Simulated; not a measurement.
## Trial inputs on CaSi2

The reference input for the program (plane-wave DFT with PAW):

```yaml
crystal:
  lattice:
    - [1.9191307342, 1.108010646, 5.2785132902]
    - [-1.9191307342, 1.108010646, 5.2785132902]
    - [0.0, -2.216021292, 5.2785132902]
  atoms:
    - { symbol: Ca, position: [0.0, 0.0, 0.0] }
    - { symbol: Si, position: [0.80316045, 0.80316045, 0.80316045] }
    - { symbol: Si, position: [0.19683955, 0.19683955, 0.19683955] }
basis:
  ecutwfc: 420
kpoints:
  mp_grid: { grid: [6, 6, 6] }
hamiltonian:
  xc: pbe
scf:
  occupations: { method: gaussian, width: 0.1 }
output:
  forces: true
  stress: true
  eigenvalues: true
```

Command:

```bash
dft run input.yaml --threads 1 --pin off --max-ram 1331MiB --backend cpu --events-out ev --progress --plain --runs-dir out
```

The run converges in 6 SCF iterations on 32 irreducible k-points: pressure 0.33 GPa, largest force 0.050 eV/Å, no gap.

These settings were drawn at random to show what each does; none of the numbers is a converged property of the crystal. Each trial's input is given as a difference from the reference's; energies are extrapolated to zero smearing where there is one, and pressure is positive in compression. Charged cells sit in a uniform background, and their pressures hang on that convention.

Problem. Trial 1:

```diff
 basis:
-  ecutwfc: 420
+  ecutwfc: 160
 scf:
+  mixing: { globalisation: backtrack, q_tf: 0.48 }
+  max_iter: 81
+accuracy: normal
```

What happens?

Solution. The program refuses the input:

```text
Error: YAML parse error: error: line 24 column 1: unknown variant `normal`, expected one of low, medium, high
```

Next try, with these keys changed back:

```diff
-accuracy: normal
```

The run converges in 7 SCF iterations on 32 irreducible k-points: energy 2.14 eV per atom above the reference, pressure 2.12 GPa (unreliable at so low a cutoff), largest force 0.283 eV/Å (unreliable too), no gap. It warns that the cutoff lies under the recommended one, 420 eV for these potentials.

Problem. Trial 2:

```diff
 kpoints:
-  mp_grid: { grid: [6, 6, 6] }
+  mp_grid: { grid: [4, 1, 4], shift: [0, 0, 0.5] }
 hamiltonian:
-  xc: pbe
+  xc: pbesol
 scf:
+  n_extra_bands: 1
+  convergence: { dr2_threshold: "1e-5 eV" }
```

How does this run end?

Solution. The run converges in 6 SCF iterations on 8 irreducible k-points: pressure -1.39 GPa, largest force 0.441 eV/Å, gap on the sampled k-points 1.21 eV (the reference is a metal, so it comes from the sampling or the changed settings). It warns that the SCF threshold is loose for the forces; that the SCF threshold is loose for the stress; that the mesh lowers the symmetry.

Problem. Trial 3:

```diff
 basis:
-  ecutwfc: 420
+  ecutwfc: "26 Ry"
 hamiltonian:
+  pseudopotentials: { kind: nc }
 scf:
+  max_iter: 52
 output:
+  force: true
```

What happens?

Solution. The program refuses the input:

```text
Error: YAML parse error: error: line 24 column 3: unknown field `force`, expected one of write_density, write_potential, write_potential_components, volumetric_format, write_bands, fatbands, populations, hubbard, elf, band_densities, bader, dos, optics, efg, charged_corrections, wannier …
```

Next try, without the unknown key:

```diff
 output:
-  force: true
```

The run converges in 7 SCF iterations on 32 irreducible k-points: pressure 0.75 GPa (unreliable at so low a cutoff), largest force 0.054 eV/Å (unreliable too), no gap. It warns that the cutoff lies under the recommended one, 925 eV for these potentials.

Problem. Trial 4:

```diff
+total_charge: -0.1
```

How does this run end?

Solution. The run converges in 7 SCF iterations on 32 irreducible k-points: pressure -0.87 GPa (with the neutralising background of the charged cell), largest force 0.056 eV/Å, no gap.

Problem. Trial 5:

```diff
 basis:
-  ecutwfc: 420
+  ecutwfc: 280
```

What happens?

Solution. The run converges in 6 SCF iterations on 32 irreducible k-points: energy 34.3 meV per atom above the reference, pressure 0.30 GPa, largest force 0.051 eV/Å, no gap. It warns that the cutoff lies under the recommended one, 420 eV for these potentials.

Problem. Trial 6:

```diff
-basis:
-  ecutwfc: 420
+basis: {}
 scf:
-  occupations: { method: gaussian, width: 0.1 }
+  occupations: { method: tetrahedron }
 output:
+  dos: { method: smearing }
```

What does the program give?

Solution. The run converges in 6 SCF iterations on 32 irreducible k-points: energy 3.40 meV per atom below the reference, pressure 0.42 GPa, largest force 0.117 eV/Å, no gap. It warns that the printed bands weren't solved further after the SCF; that forces and stress under tetrahedra may miss the energy's slope.

Problem. Trial 7:

```diff
 scf:
+  lower_state_search: "off"
+  n_extra_bands: 0
+  mixing: { beta: 0.13 }
+  max_iter: 93
```

What does the program give?

Solution. The program refuses the input:

```text
Error: inconsistent input (scf.n_extra_bands, scf.occupations.method): n_bands = 9 leaves no empty band above the 9 bands per channel that the deck's 18 electrons occupy, and the occupations search for the Fermi level (a smearing at a finite width, or tetrahedra): a level found among occupied bands alone can fill a metal as an insulator …
```

Next try, with these keys changed back:

```diff
 scf:
-  n_extra_bands: 0
```

The run converges in 8 SCF iterations on 32 irreducible k-points: the reference's energy to 0.01 meV per atom, pressure 0.33 GPa, largest force 0.050 eV/Å, no gap.

Problem. Trial 8:

```diff
 basis:
-  ecutwfc: 420
+  ecutwfc: 500
 hamiltonian:
-  xc: pbe
+  xc: r2scan
```

What does the program give?

Solution. The run converges in 7 SCF iterations on 32 irreducible k-points: pressure -0.06 GPa, largest force 0.026 eV/Å, no gap.

Problem. Trial 9:

```diff
 kpoints:
-  mp_grid: { grid: [6, 6, 6] }
+  mp_grid: { grid: [3, 3, 3] }
+  band_path: { path: [[0, 0, 0], [0.5, 0, 0], [0.5, 0.5, 0.5]], npoints: 8 }
 hamiltonian:
-  xc: pbe
+  xc: rpbe
 scf:
-  occupations: { method: gaussian, width: 0.1 }
+  occupations: { method: fermi_dirac, width: 0.021 }
+  max_iter: 40
```

What does the program give?

Solution. The run converges in 6 SCF iterations on 6 irreducible k-points: pressure 2.85 GPa, largest force 0.032 eV/Å, no gap. Forces of RPBE on these PAW sets can be off by 10 %.

Problem. Trial 10:

```diff
 crystal:
   atoms:
-    - { symbol: Si, position: [0.19683955, 0.19683955, 0.19683955] }
+    - { symbol: Si, position: [0.19683955, 0.19683955, 0.19683955], spin: 5.0 }
 basis:
-  ecutwfc: 420
+  ecutwfc: 30
+  precision: f64
 scf:
+  lower_state_search: "off"
+  convergence: { dr2_threshold: "1e-5 eV" }
+  max_iter: 67
 output:
+  populations: true
+magnetization:
+  spin_polarized: true
+  magnetic_field: 1
```

What does the program give?

Solution. The run converges in 21 SCF iterations on 32 irreducible k-points: pressure -410 GPa (unreliable at so low a cutoff), largest force 1.668 eV/Å (unreliable too), no gap, cell moment 0.00 μB (in the typed magnetic field). It warns that the cutoff lies under the recommended one, 420 eV for these potentials; that the SCF threshold is loose for the forces; that the starting moments were lost; that the SCF threshold is loose for the stress.

Problem. Trial 11:

```diff
 scf:
-  occupations: { method: gaussian, width: 0.1 }
+  occupations: { method: gaussian, width: 0.013 }
 output:
-  forces: true
-  stress: true
+  forces: false
+  stress: false
```

How does this run end?

Solution. The run converges in 6 SCF iterations on 32 irreducible k-points: energy 0.05 meV per atom below the reference, no gap.

Problem. Trial 12:

```diff
 crystal:
   atoms:
-    - { symbol: Ca, position: [0.0, 0.0, 0.0] }
+    - { symbol: Ca, position: [0.0, 0.0, 0.0], spin: 1.0 }
 hamiltonian:
-  xc: pbe
+  xc: rpbe
+  dispersion: none
 scf:
+  lower_state_search: "off"
 output:
+  populations: true
+magnetization:
+  spin_polarized: true
```

How does this run end?

Solution. The run converges in 14 SCF iterations on 32 irreducible k-points: pressure 1.99 GPa, largest force 0.061 eV/Å, no gap, cell moment 0.00 μB. It warns that the starting moments were lost.

Wall-clock times with 3 atoms in the input, where recorded: PBEsol single point, 2 s; PBE single point (9 runs), 1.8 to 4.1 s each; RPBE single point (2 runs), 2.5 to 15 s each; r2SCAN single point, 11 s. They ran on one thread (processor not recorded). Each time covers all that its run computed. The program was a development build.
